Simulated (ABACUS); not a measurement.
# PtS (P4_2/mmc) in ABACUS: settings compared, part 2 of 2

ABACUS 3.10.1. The steps go on from the part before.

## 3. Relaxation of cell and atoms, BLYP+D2

INPUT

```
INPUT_PARAMETERS
suffix              PtS
calculation         cell-relax
basis_type          lcao
pseudo_dir          ./
orbital_dir         ./
symmetry            1
dft_functional      GGA_X_B88+GGA_C_LYP
ecutwfc             100
pseudo_rcut         7
nspin               1
nbands              29
ks_solver           genelpa
smearing_method     fd
smearing_sigma      0.00367493
scf_thr             1e-07
scf_nmax            100
mixing_type         broyden
mixing_beta         0.7
cal_force           1
cal_stress          1
vdw_method          d2
vdw_s6              1.2
out_mul             1
relax_nmax          60
force_thr_ev        0.02
relax_method        cg
out_stru            1
stress_thr          0.5
fixed_axes          shape
```

STRU

```
ATOMIC_SPECIES
Pt 195.0840 Pt.upf
S 32.0600 S.upf

NUMERICAL_ORBITAL
Pt_confined-atom_7au_3s2p2d1f.orb
S_confined-atom_7au_2s2p1d.orb

LATTICE_CONSTANT
1.8897261246

LATTICE_VECTORS
3.4944617300 0.0000000000 0.0000000000
0.0000000000 3.4944617300 0.0000000000
0.0000000000 0.0000000000 6.1162938900

ATOMIC_POSITIONS
Cartesian

Pt
0.0
2
0.0000000000 1.7472308650 0.0000000000 1 1 1
1.7472308650 0.0000000000 3.0581469450 1 1 1

S
0.0
2
0.0000000000 0.0000000000 1.5290734725 1 1 1
0.0000000000 0.0000000000 4.5872204175 1 1 1
```

KPT

```
K_POINTS
0
Gamma
6 6 4 0 0 0
```

Potentials or basis: PseudoDojo NC SR 0.4.1 PBE standard, DZP LCAO (the cutoffs set its grid).

Launch:

```console
OMP_NUM_THREADS=1 mpirun -np 4 abacus > log
```

running log:

```text
ABACUS v3.10.1

               Atomic-orbital Based Ab-initio Computation at UStc

 ------------------------------------------------------------------------------------

 READING GENERAL INFORMATION
                           global_out_dir = OUT.PtS/
                           global_in_card = INPUT
                               pseudo_dir = ./
                              orbital_dir = ./
                                    DSIZE = 4
                                    GSIZE = 1

 READING UNITCELL INFORMATION
                                    ntype = 2
                  lattice constant (Bohr) = 1.88973
              lattice constant (Angstrom) = 1

 READING ATOM TYPE 1
                               atom label = Pt
                      L=0, number of zeta = 3
                      L=1, number of zeta = 2
                      L=2, number of zeta = 2
                      L=3, number of zeta = 1
             number of atom for this type = 2

 READING ATOM TYPE 2
                               atom label = S
                      L=0, number of zeta = 2
                      L=1, number of zeta = 2
                      L=2, number of zeta = 1
             number of atom for this type = 2

                        TOTAL ATOM NUMBER = 4
CARTESIAN COORDINATES ( UNIT =       1.889726124600 Bohr ).
    atom                   x                   y                   z     mag                  vx                  vy                  vz
tauc_Pt1            0.0000000000        1.7472308650        0.0000000000  0.0000        0.0000000000        0.0000000000        0.0000000000
tauc_Pt2            1.7472308650        0.0000000000        3.0581469450  0.0000        0.0000000000        0.0000000000        0.0000000000
tauc_S1            0.0000000000        0.0000000000        1.5290734725  0.0000        0.0000000000        0.0000000000        0.0000000000
tauc_S2            0.0000000000        0.0000000000        4.5872204175  0.0000        0.0000000000        0.0000000000        0.0000000000
[... 4 lines left out ...]
 Lattice vectors: (Cartesian coordinate: in unit of a_0)
             +3.49446                  +0                  +0
                   +0            +3.49446                  +0
                   +0                  +0            +6.11629
 Reciprocal vectors: (Cartesian coordinate: in unit of 2 pi/a_0)
            +0.286167                  -0                  +0
[... 422 lines left out ...]

[... 6 further cycles ...]
 LCAO ALGORITHM --------------- ION=   2  ELEC=   8--------------------------------

 Density error is 0.000000013692
----------------------------------------------------------
     Energy           Rydberg                 eV
----------------------------------------------------------
 E_KohnSham     -566.0067606505      -7700.9170513689
 E_KS(sigma->0) -566.0066880061      -7700.9160629906
 E_Harris       -566.0067611280      -7700.9170578663
 E_band         -43.4289102488       -590.8806373146
 E_one_elec     -234.2959410456      -3187.7598164922
 E_Hartree      134.8957378953       1835.3506712902
 E_xc           -106.8625260307      -1453.9392566905
 E_Ewald        -359.3595660867      -4889.3377295873
 E_entropy(-TS) -0.0001452889        -0.0019767566
 E_descf        0.0000000000         0.0000000000
 E_vdwD2        -0.3843200939        -5.2289431325
[... 35 lines left out ...]
 Largest gradient in stress is 42.246126 kbar.
 Threshold is 0.500000 kbar.

 Relaxation is not converged yet!
CARTESIAN COORDINATES ( UNIT =       1.889726124600 Bohr ).
    atom                   x                   y                   z     mag                  vx                  vy                  vz
tauc_Pt1            0.0000000000        1.7555158493        0.0000000000  0.0000        0.0000000000        0.0000000000        0.0000000000
tauc_Pt2            1.7555158493        0.0000000000        3.0726480049  0.0000        0.0000000000        0.0000000000        0.0000000000
tauc_S1            0.0000000000        0.0000000000        1.5363240024  0.0000        0.0000000000        0.0000000000        0.0000000000
tauc_S2            0.0000000000        0.0000000000        4.6089720073  0.0000        0.0000000000        0.0000000000        0.0000000000
[... 13 lines left out ...]
 -------------------------------------------
 STEP OF RELAXATION : 3
 -------------------------------------------

[... set-up of the moved cell ...]

 LCAO ALGORITHM --------------- ION=   3  ELEC=   1--------------------------------

 Density error is 0.003629832475
----------------------------------------------------------
     Energy           Rydberg                 eV
----------------------------------------------------------
 E_KohnSham     -566.0087162519      -7700.9436586914
 E_Harris       -566.0784368037      -7701.8922554635
 E_Fermi        0.9371256940         12.7502491810
----------------------------------------------------------

[... 6 further cycles ...]
 LCAO ALGORITHM --------------- ION=   3  ELEC=   8--------------------------------

 Density error is 0.000000020024
----------------------------------------------------------
     Energy           Rydberg                 eV
----------------------------------------------------------
 E_KohnSham     -566.0088632068      -7700.9456581150
 E_KS(sigma->0) -566.0088241385      -7700.9451265634
 E_Harris       -566.0088626365      -7700.9456503552
 E_band         -41.9851789129       -571.2376647643
 E_one_elec     -229.0836497389      -3116.8429550852
 E_Hartree      133.0621777124       1810.4038051769
 E_xc           -106.9379228598      -1454.9650831775
 E_Ewald        -362.6540856793      -4934.1619682191
 E_entropy(-TS) -0.0000781366        -0.0010631032
 E_descf        0.0000000000         0.0000000000
 E_vdwD2        -0.3953045046        -5.3783937071
[... 221 lines left out ...]
 Largest gradient in stress is 0.239600 kbar.
 Threshold is 0.500000 kbar.

 Relaxation is converged!

 --------------------------------------------
 !FINAL_ETOT_IS -7700.9456581150388956 eV
 --------------------------------------------
```

stdout:

```text
ABACUS
v3.10.1

               Atomic-orbital Based Ab-initio Computation at UStc

 dft_functional readin is: GGA_X_B88+GGA_C_LYP
 dft_functional in pseudopot file is: PBE
[... 89 lines left out ...]
----------------------------------------------------------------
 TOTAL-STRESS (KBAR)
----------------------------------------------------------------
        17.1339044242         0.0000000000         0.0000000000
         0.0000000000        17.1339044242         0.0000000000
         0.0000000000         0.0000000000       -34.9866091888
----------------------------------------------------------------
 TOTAL-PRESSURE: -0.239600 KBAR

 ETOT DIFF (eV)       : -0.028607
 LARGEST GRAD (eV/A)  : 0.000000
```

What came out:

```
Free energy                            : -7700.9457 eV
Relaxed volume                         : 18.94 Å³/atom
Relaxed cell                           : a = 3.511 Å, b = 3.511 Å, c = 6.145 Å, α = 90.00°, β = 90.00°, γ = 90.00°
Space group after relaxing (to 0.05 Å) : P4_2/mmc (No. 131)
Energy gained by relaxing              : 1.9 meV/atom
Ionic steps                            : 3
Pressure after relaxing                : 0.0 GPa
Mulliken charges                       : Pt -0.04, -0.14; S +0.09 e
Dispersion energy per atom             : -1.345 eV
```

The path:
| step | energy change (eV) | largest force (eV/Å) | pressure (GPa) | volume (Å³) |
| --- | --- | --- | --- | --- |
| 1 | 0.0000 | 0.0000 | 2.39 | 74.69 |
| 2 | 0.0208 | 0.0000 | -4.22 | 77.86 |
| 3 | -0.0078 | 0.0000 | -0.02 | 75.76 |

Final structure:
```
CELL_PARAMETERS angstrom
3.51103 0.00000 0.00000
0.00000 3.51103 0.00000
0.00000 0.00000 6.14530
ATOMIC_POSITIONS crystal
Pt 0.00000 0.50000 0.00000
Pt 0.50000 0.00000 0.50000
S 0.00000 0.00000 0.25000
S 0.00000 0.00000 0.75000
```

Caveat: the atomic orbitals were generated for these runs and aren't a published set; Mulliken charges move with the basis; the shape was held while the volume relaxed; the potentials were made for another functional, which shifts forces and pressure; the basis of atomic orbitals isn't converged, which shifts pressures, moduli and gaps. The run has no spin-orbit coupling, so splittings on Pt are missing.

## 4. Relaxation of cell and atoms, BLYP+D3

INPUT: that of step 3 with these lines changed.

```diff
@@ -21,4 +21,3 @@
 cal_stress          1
-vdw_method          d2
-vdw_s6              1.2
+vdw_method          d3_0
 out_mul             1
```

STRU is that of step 3.

KPT is that of step 3.

Launch:

```console
OMP_NUM_THREADS=1 mpirun -np 4 abacus > log
```

Results (log left out):

```
Free energy                            : -7699.2321 eV
Relaxed volume                         : 19.42 Å³/atom
Relaxed cell                           : a = 3.540 Å, b = 3.540 Å, c = 6.196 Å, α = 90.00°, β = 90.00°, γ = 90.00°
Space group after relaxing (to 0.05 Å) : P4_2/mmc (No. 131)
Energy gained by relaxing              : 12.1 meV/atom
Ionic steps                            : 6
Pressure after relaxing                : 0.0 GPa
Mulliken charges                       : Pt -0.03, -0.13; S +0.08 e
Dispersion energy per atom             : -0.888 eV
```

Stress tensor (GPa, compression positive):
```
 0.18  0.00  0.00
 0.00  0.18  0.00
 0.00  0.00 -0.36
```

Step by step:
| step | energy change (eV) | largest force (eV/Å) | pressure (GPa) | volume (Å³) |
| --- | --- | --- | --- | --- |
| 1 | 0.0000 | 0.0000 | 5.68 | 74.69 |
| 2 | 0.0143 | 0.0000 | -6.76 | 82.35 |
| 3 | -0.0464 | 0.0000 | -0.76 | 78.45 |
| 4 | -0.0464 | 0.0000 | -0.76 | 78.45 |
| 5 | -0.0483 | 0.0000 | 0.26 | 77.47 |
| 6 | -0.0485 | 0.0000 | 0.00 | 77.66 |

Final structure:
```yaml
crystal:
  lattice:
    - [3.54023, 0.00000, 0.00000]
    - [0.00000, 3.54023, 0.00000]
    - [0.00000, 0.00000, 6.19640]
  atoms:
    - { symbol: Pt, position: [0.00000, 0.50000, 0.00000] }
    - { symbol: Pt, position: [0.50000, 0.00000, 0.50000] }
    - { symbol: S, position: [0.00000, 0.00000, 0.25000] }
    - { symbol: S, position: [0.00000, 0.00000, 0.75000] }
```

Caveat: the atomic orbitals were generated for these runs and aren't a published set; Mulliken charges move with the basis; the shape was held while the volume relaxed; the potentials were made for another functional, which shifts forces and pressure; the basis of atomic orbitals isn't converged, which shifts pressures, moduli and gaps. The run has no spin-orbit coupling, so splittings on Pt are missing.

## 5. Overview

```csv
level,D2 scale factor,pressure (GPa),relaxed volume (Å³/atom)
BLYP,-,0.0,20.57
BLYP+D2,1.2,0.0,18.94
BLYP+D3,-,0.0,19.42
```

Alike in all rows: task relaxation of cell and atoms; potentials or basis PseudoDojo NC SR 0.4.1 PBE standard, DZP LCAO (the cutoffs set its grid); no spin polarisation; cell relaxed; k mesh 6 × 6 × 4; cutoff (eV) 1361; smearing fermi-dirac 0.05 eV.

Caveats: the atomic orbitals were generated for these runs and aren't a published set; the shape was held while the volume relaxed; the potentials were made for another functional, which shifts forces and pressure; the basis of atomic orbitals isn't converged, which shifts pressures, moduli and gaps.

Absolute energies hang on the potentials; compare differences alone.
